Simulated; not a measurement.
Runs of the program on Ba2HN. Symmetry: R-3m, No. 166, trigonal system. The conventional cell has a = 4.026 Å, b = 4.026 Å, c = 20.493 Å, α = 90.00°, β = 90.00°, γ = 120.00°. Ba (site symmetry 3m) is surrounded by 3 N at 2.77 Å and 3 H at 3.01 Å. N (site symmetry -3m) has 6 Ba at 2.77 Å as nearest neighbours. Around H (site symmetry -3m) lie 6 Ba at 3.01 Å.

| task | level | cell | smearing | points for each segment of the path | gap on the mesh (eV) | pressure (GPa) | largest force (eV/Å) |
| --- | --- | --- | --- | --- | --- | --- | --- |
| single point | PBE | as given | gaussian 0.02 eV | - | 1.08 | 0.2 | 0.07 |
| band structure | PBEsol+D4 | as given | gaussian 0.05 eV | 14 | 1.00 | (b) | 0.24 |
| single point | PBE | another cell of the same crystal, with 4 atoms | gaussian 0.02 eV | - | 1.08 | 0.2 | 0.07 |
| single point | PBEsol | as given | gaussian 0.05 eV | - | 1.00 | -1.9 | 0.22 |
| single point | PBEsol | another cell of the same crystal, with 4 atoms | gaussian 0.05 eV | - | 1.00 | -1.9 | 0.22 |
| single point | PBE+D3(BJ) | volume scaled by 1.08 | gaussian 0.01 eV | - | 1.19 | (a) | 0.45 |

Alike in all rows: potentials or basis built-in PAW; no spin polarisation; k mesh 8 × 8 × 8; cutoff (eV) 420.

Problem. Fill in the values left out.

Solution. (a) -3.9; (b) -2.6.

Caveats: spin-orbit coupling is left out, which moves the levels of the heavy elements; the PAW data sets come from PBE, with cores solved anew for the run's functional, which leaves a small shift of forces and pressure (some runs).

A k mesh can miss the band edges, and the runs leave out spin-orbit coupling on Ba.

Wall-clock times with 4 atoms in the input: PBE+D3(BJ) single point, 4.1 s; PBE single point (2 runs), 4.3 to 4.9 s each; PBEsol single point (2 runs), 4.7 to 5 s each; PBEsol+D4 band structure, 8.2 s. They ran on 2 threads of Intel Xeon Platinum 8259CL (Skylake/Cascade Lake). The times give a sense of scale, and aren't a controlled comparison. The hosts were shared, so the times are rough. The program was a development build.
